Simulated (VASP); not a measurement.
# Sn in VASP: how settings move the PBEsol single point

Aim: see what changed inputs do to the PBEsol single point of Sn (diamond).

The runs shown are made with VASP 6.6.1. PAW datasets, plane waves. (Simulation; spin polarisation is off.)

### 1 Starting point

The cell comes from an earlier relaxation with r2SCAN in another program.

Space group Fd-3m (No. 227), cubic; conventional cell a = 6.569 Å, 35.43 Å³ an atom. Near Sn stand 4 Sn at 2.84 Å.

As a file:

```cif
data_structure
_symmetry_space_group_name_H-M 'P 1'
_symmetry_Int_Tables_number 1
_cell_length_a 4.6449
_cell_length_b 4.6449
_cell_length_c 4.6449
_cell_angle_alpha 60.000
_cell_angle_beta 60.000
_cell_angle_gamma 60.000
_cell_volume 70.86
loop_
_atom_site_label
_atom_site_type_symbol
_atom_site_fract_x
_atom_site_fract_y
_atom_site_fract_z
_atom_site_occupancy
Sn1 Sn 0.00000 0.00000 0.00000 1
Sn2 Sn 0.25000 0.25000 0.25000 1
```

### 2 Reference

Contents of INCAR:

```
ENCUT = 520.000000
SIGMA = 0.020000
EDIFF = 1.00e-07
GGA = PS
PREC = Accurate
IBRION = -1
ISIF = 2
ISMEAR = -1
NBANDS = 21
NELM = 120
NSW = 0
LASPH = .TRUE.
LCHARG = .TRUE.
LELF = .TRUE.
LWAVE = .FALSE.
LREAL = .FALSE.
```

Contents of KPOINTS:

```
KPOINTS created by Atomic Simulation Environment
0
Gamma
6 6 6
0 0 0
```

Contents of POSCAR:

```
Sn
 1.0000000000000000
     0.0000000000000000    3.2844597813481733    3.2844597813481733
     3.2844597813481733   -0.0000000000000000    3.2844597813481733
     3.2844597813481733    3.2844597813481733   -0.0000000000000000
 Sn
   2
Cartesian
 -0.0000000000000000 -0.0000000000000000 -0.0000000000000000
  1.6422298906740866  1.6422298906740866  1.6422298906740866
```

A file KPOINTS_OPT adds named points for the levels; it doesn't enter the self-consistent loop.

Potentials: the recommended PBE PAW datasets, 28 valence electrons.

The run is started by

```
> mpirun -np 1 vasp_std
```

### 3 Variant 1

Contents of INCAR:

```
ENCUT = 520.000000
SIGMA = 0.020000
EDIFF = 1.00e-07
GGA = PS
PREC = Accurate
IBRION = -1
ISIF = 2
ISMEAR = -1
NSW = 0
LASPH = .TRUE.
LCHARG = .FALSE.
LWAVE = .FALSE.
LREAL = .FALSE.
NBANDS = 15
ISYM = 1
NELM = 81
```

KPOINTS is that of step 2.

POSCAR is that of step 2.

### 4 Variant 2

Contents of INCAR:

```
ENCUT = 520.000000
EDIFF = 1.00e-07
GGA = PS
PREC = Accurate
IBRION = -1
ISIF = 2
NBANDS = 21
NELM = 120
NSW = 0
LASPH = .TRUE.
LCHARG = .FALSE.
LWAVE = .FALSE.
ISMEAR = -5
SIGMA = 0.1
LREAL = Auto
```

KPOINTS is that of step 2.

POSCAR is that of step 2.

Q: Predict the outcome of this session. Wanted: for each run, changed; ending; energy change; pressure; electronic steps; usable.

The runs gave:

| run | changed | ending | energy change (meV/atom) | pressure (GPa) | gap on the mesh (eV; negative: overlap) | electronic steps | time | usable |
| --- | --- | --- | --- | --- | --- | --- | --- | --- |
| ref. | – | converged | 0 | -0.6 | -0.22 | 12 | 34 s | yes |
| 1 | NBANDS = 15, ISYM = 1, NELM = 81 | converged | 0.0 | -0.6 | -0.22 | 12 | 20 s | yes |
| 2 | ISMEAR = -5, SIGMA = 0.1, LREAL = Auto | converged | -0.9 | -0.7 | -0.22 | 14 | 53 s | yes |

What this shows: Of 2 altered inputs, 2 gave usable results. Among the usable ones with comparable energies, «ISMEAR = -5, SIGMA = 0.1, LREAL = Auto» moves the energy most, by -0.9 meV/atom.

**Sources of the measured values.**

Gray tin (α-Sn): measured properties of the diamond-structure phase

In gray tin each atom is bound covalently to four tetrahedral neighbours in the diamond structure (Fd-3m), and reference works give a cubic lattice constant of 6.4892 Å at room temperature [4] and a density of 5.75 g/cm³ [7]. This open structure is the stable one only below the transition to metallic white tin at 286.2 K, so gray tin at room temperature is metastable.

The two phases lie close in energy. Forming gray tin from white tin at the transition has a compiled enthalpy of −2.25 kJ/mol [2]. That figure includes the thermal and zero-point energies of both phases, whose difference is not negligible beside so small a quantity, and it should not be equated with a static energy difference.

The lattice vibrations were measured on a bulk crystal at 90 K by inelastic neutron scattering, and the frequencies are quoted here from a compilation. The optical mode at Γ lies at 6.00 ± 0.06 THz [1]. At X the modes are TA 1.25 ± 0.06, LA/LO 4.67 ± 0.06 and TO 5.51 ± 0.08 THz; at L they are TA 1.00 ± 0.04, LA 4.15 ± 0.04, LO 4.89 ± 0.08 and TO 5.74 ± 0.12 THz [1]. The compiled molar heat capacity at constant pressure is 19.09 J/(mol K) at 100 K [1] and 25.656 J/(mol K) at the transition [2]. A compiled standard entropy of 44.8 J/(mol K) [8] is slightly above the usual value, near 44.

The bonding leaves no gap between filled and empty states: the compiled band gap at 300 K is 0.0 eV [6], as expected of a zero-gap semimetal. The light electron at Γ8 has a density-of-states mass of 0.0236 ± 0.0002 m₀ at 1.3 K [10]. Interband magnetoreflection gives hole masses of 0.195 m₀ at Γ8 and 0.058 m₀ at Γ7 [10]. Infrared reflectance at room temperature gives a high-frequency dielectric constant of 24 [9].

At higher energies, reflectance shows a valence-band splitting of 0.47 eV in the E1 peak [14]. The same compilation places the X4 to X1 transition at 3.5 eV at room temperature [14], but this is an old assignment of the E2 peak, and the number is safer as a peak position than as a level separation at X.

One value comes from a strained film. For 20 nm of α-Sn grown by molecular-beam epitaxy on InSb(100), under about 0.22 % in-plane compression, conversion electron Mössbauer spectroscopy at room temperature gives a ¹¹⁹Sn isomer shift of 2.13 ± 0.01 mm/s relative to SnO₂ [5]. The α-Sn peak dominates the spectra, with a small SnO₂ peak beside it [5].

Some values filed under gray tin belong to white tin and are no test of the diamond structure. Among them are the superconducting critical temperature of 3.722 ± 0.001 K [13], the resistivity of 11.4 × 10⁻⁶ Ω cm at 20 °C [11] and the sublimation enthalpy of 301.2 ± 1.7 kJ/mol at 298.15 K [3]. A linear expansion coefficient of 21.2 × 10⁻⁶ /K at room temperature [12] probably belongs there too, since gray tin expands far less.

Sources

[1] a printed reference work, on heat capacities and phonon frequencies of group IV semiconductors
[2] a printed reference work, on thermodynamic properties of polymorphic elements and minerals
[3] a printed reference work, on standard thermochemical values of elements and compounds
[4] a printed reference work, on crystal structure and properties of common semiconductors
[5] "Structural and electronic properties of the pure and stable elemental 3D topological Dirac semimetal $\alpha$-Sn" (2019, arXiv:1912.01470)
[6] a printed reference work, on band gaps and properties of common semiconductors
[7] a printed reference work, on properties of elemental and III-V semiconductors
[8] a printed reference work, on standard thermodynamic properties of inorganic and organic substances
[9] a printed reference work, on dielectric, optical and structural data of semiconductors
[10] a printed reference work, on effective masses and transport in group IV semiconductors
[11] a printed reference work, on electrical resistivities of metals, alloys and insulators
[12] a printed reference work, on dielectric and thermal expansion data for electronic materials
[13] a printed reference work, on critical temperatures and properties of superconducting elements
[14] a printed reference work, on interband reflectance and modulation spectroscopy of semiconductors

Run times: 3 timed runs behind this (inputs of 2 atoms) took 20 to 53 s of wall time each, on one MPI rank of Intel Xeon Platinum 8488C. Among them: PBEsol single point, 34 s. The hosts were shared, so the times are rough.
